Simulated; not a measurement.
# Mo2C, before and after

The guess for Mo2C was made by a generator: random cell by space group and Wyckoff sites (P4/mmm, No. 123). Its size is a rough estimate.

start:

Space group P4/mmm (No. 123). a = 3.544 Å, b = 3.544 Å, c = 7.925 Å, α = 90.00°, β = 90.00°, γ = 90.00°
```json
{"atom": "Mo", "site": "4i", "symmetry": "2mm.", "x": "0.0000", "y": "0.5000", "z": "0.7772"}
{"atom": "C", "site": "2h", "symmetry": "4mm", "x": "0.5000", "y": "0.5000", "z": "0.8103"}
```

All numbers below come from DFT PBE, scalar-relativistic, plane waves, PAW. Cutoff 420 eV, Gaussian smearing, Γ-centred meshes. Cell and atoms relax first on a coarse mesh and then on a finer one. In between, the cell is made exact in the group found at 0.06 Å. In metals the finer mesh still leaves noise of several meV/atom or more. The steps can't lower the symmetry of their start. No spin polarisation in the relaxation; trial moments died out in a coarse test.

end:

Space group P4/mmm (No. 123). a = 3.934 Å, b = 3.934 Å, c = 5.625 Å, α = 90.00°, β = 90.00°, γ = 90.00°
```json
{"atom": "Mo", "site": "4i", "symmetry": "2mm.", "x": "0.0000", "y": "0.5000", "z": "0.7097"}
{"atom": "C", "site": "2h", "symmetry": "4mm", "x": "0.5000", "y": "0.5000", "z": "0.8694"}
```

The symmetry stays P4/mmm (No. 123). The volume per atom shrinks by 12.6 %, from 16.6 to 14.5 Å³. The shortest distance goes from 1.79 Å (Mo–C) to 1.47 Å (C–C). The ratio c/a of the conventional cell changes by a factor of 0.64. The energy falls by about 2.2 eV/atom (the start's value is from the coarse mesh).

* Volume per atom: 14.51 Å³
* Density: 7.78 g/cm³
* Formation energy: +0.78 eV/atom
* Gap on the 10×10×8 mesh of the 6-atom cell: 0 eV (a metal)

Energies over the elements count from the elements' standard structures at the same level, with no fitted energy shifts. It can't be a ground state, since the elements alone are lower.

The last run used Gaussian smearing of 0.10 eV. The reference form of C is held partly by dispersion forces, which this level lacks. A structure relaxed within its symmetry needn't be a true minimum. In all, the 4 runs took 3.7 min on 1 thread of Intel(R) Xeon(R) Platinum 8259CL CPU @ 2.50GHz (Skylake/Cascade Lake), on a shared host. Another cell of Mo2C relaxed alike, in Pbcn (a cell as deposited in COD), lies 0.92 eV/atom lower, so this cell isn't the stable form at this level.
